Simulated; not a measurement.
The system is SrSnP.

```xyz
6
Lattice="4.3812 0.0000 0.0000 0.0000 4.3812 0.0000 0.0000 0.0000 8.9822" Properties=species:S:1:pos:R:3 pbc="T T T"
Sn    0.0000    2.1906    0.4727
Sn    2.1906    0.0000    8.5095
Sr    2.1906    0.0000    2.9869
Sr    0.0000    2.1906    5.9953
P     2.1906    0.0000    6.0535
P     0.0000    2.1906    2.9287
```

The cell is a database's computed one.

- Program: an electronic-structure code
- Task: single point
- Functional: PBEsol
- Potentials or basis: built-in PAW
- Cutoff: 420 eV (not typed: the program's choice for these potentials)
- k mesh: 6 × 6 × 3
- Occupations: fermi-dirac, width 0.05 eV
- Spin: no spin polarisation

On this cell: pressure -1.5 GPa; largest force 0.149 eV/Å; band gap on the k mesh none (metal or under the smearing width).

The same run follows on a disturbed copy (atoms moved at random, drawn with an rms of 0.05 Å):

```xyz
6
Lattice="4.3812 0.0000 0.0000 0.0000 4.3812 0.0000 0.0000 0.0000 8.9822" Properties=species:S:1:pos:R:3 pbc="T T T"
Sn    0.0778    2.1805    0.4995
Sn    2.1704   -0.0220    8.4930
Sr    2.1963    0.0759    3.0142
Sr   -0.0181    2.2309    5.9972
P     2.1516    0.0247    6.0284
P     0.0088    2.1851    2.9381
```

Problem. What changes?

Solution. The energy (extrapolated to zero smearing) moves by +3.7 meV/atom; pressure -1.4 GPa; largest force 0.366 eV/Å; band gap on the k mesh none (metal or under the smearing width).

Forces on the atoms (eV/Å):
```
Sn  -0.119  0.013 -0.346
Sn   0.082  0.044  0.152
Sr   0.013 -0.272 -0.082
Sr  -0.043 -0.052  0.020
P    0.059  0.029  0.007
P    0.008  0.239  0.248
```

Stress tensor (GPa, compression positive):
```
-1.64  0.01  0.11
 0.01 -1.69  0.06
 0.11  0.06 -0.85
```

Caveats: the PAW data sets come from PBE, with cores solved anew for the run's functional, which leaves a small shift of forces and pressure.

Of two timed runs behind this (PBEsol single point; inputs of 6 atoms), the shorter took 6.6 s of wall time and the longer 20 s, on one thread of Intel Xeon at 2.3 GHz. Launch command: `dft run input.yaml --threads 1 --pin off --max-ram 3584MiB --backend cpu --events-out ev --progress --plain --runs-dir out`. The hosts were shared, and the program was a development build.
